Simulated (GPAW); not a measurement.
# WO3 (P4/nmm) in GPAW: notebook, part 2 of 2

GPAW 26.7.0. The steps go on from the part before.

## 4. Band structure, PBEsol

Input file run.py:

```python
from ase.dft.bandgap import bandgap
from ase.io import read, write
from ase.units import GPa
from gpaw import GPAW, PW, setup_paths

setup_paths.insert(0, '.')

atoms = read('POSCAR')

calc = GPAW(mode=PW(800),
            xc='PBEsol',
            kpts={'size': (4, 4, 5), 'gamma': True},
            occupations={'name': 'fermi-dirac', 'width': 0.05},
            nbands=55,
            convergence={'density': 1e-05, 'energy': 1e-05},
            maxiter=150,
            txt='gpaw.txt')
atoms.calc = calc
energy = atoms.get_potential_energy()
forces = atoms.get_forces()
stress = atoms.get_stress()
calc.write('gs.gpw')
write('result.traj', atoms)
print(f'Energy: {energy:.6f} eV')
print('Forces (eV/A):')
print(forces.round(4))
print('Stress (GPa):', (stress / GPa).round(3))
print('Fermi level:', round(calc.get_fermi_level(), 4), 'eV')
print(f'Gap: {bandgap(calc)[0]:.4f} eV, direct: {bandgap(calc, direct=True)[0]:.4f} eV')

path = atoms.cell.bandpath('GXMGZRAZ,XR,MA', npoints=80, eps=1e-4)
bs_calc = calc.fixed_density(kpts=path, symmetry='off', nbands=81,
                             convergence={'bands': 'CBM+6.0', 'eigenstates': 1e-6}, txt='bands.txt')
bs = bs_calc.band_structure()
bs.write('bs.json')
print(f'Gap on the path: {bandgap(bs_calc)[0]:.4f} eV')
```

Input file POSCAR:

```
WO3
1.0
    5.3031000000      0.0000000000      0.0000000000
    0.0000000000      5.3031000000      0.0000000000
    0.0000000000      0.0000000000      3.9348000000
W O
2 6
Direct
    0.0000000000      0.5000000000      0.0664000000
    0.5000000000      0.0000000000      0.9336000000
    0.0000000000      0.5000000000      0.5060000000
    0.5000000000      0.0000000000      0.4940000000
    0.2500000000      0.2500000000      0.0000000000
    0.7500000000      0.2500000000      0.0000000000
    0.7500000000      0.7500000000      0.0000000000
    0.2500000000      0.7500000000      0.0000000000
```

Potentials or basis: PAW data sets generated in the run's folder for this functional, pw.

On the command line:

```
$ gpaw-setup -f PBEsol O W
$ OMP_NUM_THREADS=1 python run.py
```

gpaw.txt:

```text
__  _  _
 | _ |_)|_||  |
 |__||  | ||/\| - 26.7.0

Input parameters:
  mode=PW(ecut=800.0),
  convergence={'density': 1e-05, 'energy': 1e-05},
  kpts=MonkhorstPack(size=(4, 4, 5), gamma=True),
  maxiter=150,
  nbands=55,
  occupations=Occupations(name='fermi-dirac', width=0.05),
  xc=XC(name='PBEsol')

Diagonalizing LCAO Hamiltonian
Converting LCAO to pw mode
    .------------.
   /|            |
  / |            |
 *  |   W        |
 | O|            |
 |  .------------.
 | W  O O    O  /
 |/  O     O   /
 *------------*

Atoms  # Å, Bohr magnetons
|   | symbol |        x |        y |        z |    initial magnetic moments |
|---|--------|----------|----------|----------|-----------------------------|
| 0 |      W | 0.000000 | 2.651550 | 0.261271 | ( 0.0000,  0.0000,  0.0000) |
| 1 |      W | 2.651550 | 0.000000 | 3.673529 | ( 0.0000,  0.0000,  0.0000) |
| 2 |      O | 0.000000 | 2.651550 | 1.991009 | ( 0.0000,  0.0000,  0.0000) |
[... 184 lines left out ...]
  Free energy:     -75.030371
  Extrapolated:    -75.030181

dipole moment: (-34.895044, -34.895044, -44.090724)  # |e|*Ang

Fermi level: 3.414
Eigenvalues  # (at kpt = [0.000, 0.000, 0.000])
| band index |      eig [eV] | occ [0-2] |
|------------|---------------|-----------|
|          0 |       -71.388 |     2.000 |
|        ... |               |           |
|         24 |         0.482 |     2.000 |
|         25 |         1.471 |     2.000 |
|         26 |         1.471 |     2.000 |
|         27 |         1.550 |     2.000 |
|         28 |         1.890 |     2.000 |
|         29 |         1.980 |     2.000 |
[... 8 lines left out ...]
|         38 |         8.580 |     0.000 |
|         39 |         8.718 |     0.000 |
|        ... |               |           |
|         54 |        21.049 |     0.000 |

Gap: 0.525 eV
Transition (v -> c):
  (s=0, k=2, n=31, [0.00, 0.00, 0.40]) -> (s=0, k=0, n=32, [0.00, 0.00, 0.00])
Direct/indirect transitions are different
Direct gap: 0.532 eV
Transition at: (s=0, k=0, n=31, [0.00, 0.00, 0.00])

Forces  # eV/Ang
|        x |        y |        z |
|----------|----------|----------|
|  0.00000 |  0.00000 | -0.38835 |  # W    0
|  0.00000 |  0.00000 |  0.38835 |  # W    1
|  0.00000 |  0.00000 |  0.53361 |  # O    2
|  0.00000 |  0.00000 | -0.53361 |  # O    3
| -0.00013 | -0.00013 |  0.00000 |  # O    4
|  0.00013 | -0.00013 |  0.00000 |  # O    5
|  0.00013 |  0.00013 |  0.00000 |  # O    6
| -0.00013 |  0.00013 |  0.00000 |  # O    7

Stress tensor  # eV/Ang^3
|         x |         y |         z |
|-----------|-----------|-----------|
| -0.004149 |  0.000000 |  0.000000 |
|  0.000000 | -0.004149 |  0.000000 |
|  0.000000 |  0.000000 | -0.018599 |

# Writing to gs.gpw (mode='')
```

stdout:

```text
Energy: -75.030181 eV
Forces (eV/A):
[[ 0.000e+00  0.000e+00 -3.884e-01]
 [ 0.000e+00  0.000e+00  3.884e-01]
 [ 0.000e+00  0.000e+00  5.336e-01]
 [ 0.000e+00  0.000e+00 -5.336e-01]
 [-1.000e-04 -1.000e-04  0.000e+00]
 [ 1.000e-04 -1.000e-04  0.000e+00]
 [ 1.000e-04  1.000e-04  0.000e+00]
 [-1.000e-04  1.000e-04  0.000e+00]]
Stress (GPa): [-0.665 -0.665 -2.98   0.     0.     0.   ]
Fermi level: 3.4145 eV
Gap: 0.5250 eV, direct: 0.5321 eV
Gap on the path: 0.5243 eV
```

bands.txt:

```text
Diagonalizing LCAO Hamiltonian
Converting LCAO to pw mode
convergence criteria:
- Maximum integral of absolute [eigenst]ate change: 1e-06 eV^2 / valence electron
maximum number of iterations: 150

SCF iterations
|iter     | |      energy | eigst |  dens |
|---------|-|-------------|-------|-------|
|iter:   1| |             | +0.93 |       |
[... 85 lines left out ...]
         [0.5       , 0.5       , 0.18181818],
         [0.5       , 0.5       , 0.22727273],
         [0.5       , 0.5       , 0.27272727],
         [0.5       , 0.5       , 0.31818182],
         [0.5       , 0.5       , 0.36363636],
         [0.5       , 0.5       , 0.40909091],
         [0.5       , 0.5       , 0.45454545],
         [0.5       , 0.5       , 0.5       ]])),
  maxiter=150,
  nbands=81,
  occupations=Occupations(name='fermi-dirac', width=0.05),
  symmetry=Symmetry(point_group=False, time_reversal=False),
  xc=XC(name='PBEsol')
```

What came out:

* Free energy: -75.0304 eV
* Pressure: 1.4 GPa
* Largest force: 0.534 eV/Å
* Band gap on the k mesh: 0.52 eV, indirect (least direct gap 0.53 eV)
* Band gap along the path: 0.52 eV, indirect (least direct gap 0.53 eV)

Forces on the atoms (eV/Å):
```
W    0.000  0.000 -0.388
W    0.000  0.000  0.388
O    0.000  0.000  0.534
O    0.000  0.000 -0.534
O    0.000  0.000  0.000
O    0.000  0.000  0.000
O    0.000  0.000  0.000
O    0.000  0.000  0.000
```

Levels at the corners of the path, in eV from the valence-band top:
| point | band 30 | band 31 | band 32 | band 33 | band 34 | band 35 |
| --- | --- | --- | --- | --- | --- | --- |
| Γ | -1.17 | -1.17 | -0.01 | 0.52 | 1.54 | 1.54 |
| X | -2.03 | -0.82 | -0.82 | 3.13 | 3.13 | 3.47 |
| M | -1.67 | -1.49 | -1.49 | 1.69 | 1.69 | 4.07 |
| Γ | -1.17 | -1.17 | -0.01 | 0.52 | 1.54 | 1.54 |
| Z | -0.37 | -0.37 | 0.00 | 0.54 | 3.88 | 3.88 |
| R | -0.90 | -0.68 | -0.68 | 3.40 | 3.40 | 4.54 |
| A | -1.88 | -0.40 | -0.40 | 3.90 | 3.90 | 4.06 |
| Z | -0.37 | -0.37 | 0.00 | 0.54 | 3.88 | 3.88 |
| X | -2.03 | -0.82 | -0.82 | 3.13 | 3.13 | 3.47 |
| R | -0.90 | -0.68 | -0.68 | 3.40 | 3.40 | 4.54 |
| M | -1.67 | -1.49 | -1.49 | 1.69 | 1.69 | 4.07 |
| A | -1.88 | -0.40 | -0.40 | 3.90 | 3.90 | 4.06 |

Caveat: spin-orbit coupling is left out, which moves the levels of the heavy elements; the cell was measured hot, at 1200 K. PBEsol gaps usually lie below the measured ones, often by a third to a half.

## 5. Overview

| level | potentials or basis | gap on the mesh (eV) | pressure (GPa) | largest force (eV/Å) |
| --- | --- | --- | --- | --- |
| LDA | the program's PAW data sets (release 1.2.1) made for this functional, pw | 0.49 | -5.1 | 0.06 |
| PBE | GPAW PAW data sets (gpaw-data 1.2.1), pw | 0.61 | 7.3 | 0.91 |
| PBEsol | PAW data sets generated in the run's folder for this functional, pw | 0.52 | 1.4 | 0.53 |

Alike in all rows: task band structure; no spin polarisation; cell as given; k mesh 4 × 4 × 5; cutoff (eV) 800; smearing fermi-dirac 0.05 eV.

Caveats: spin-orbit coupling is left out, which moves the levels of the heavy elements; the cell was measured hot, at 1200 K.

Total energies depend on the potentials used, so only differences within one code and one set of settings carry meaning.
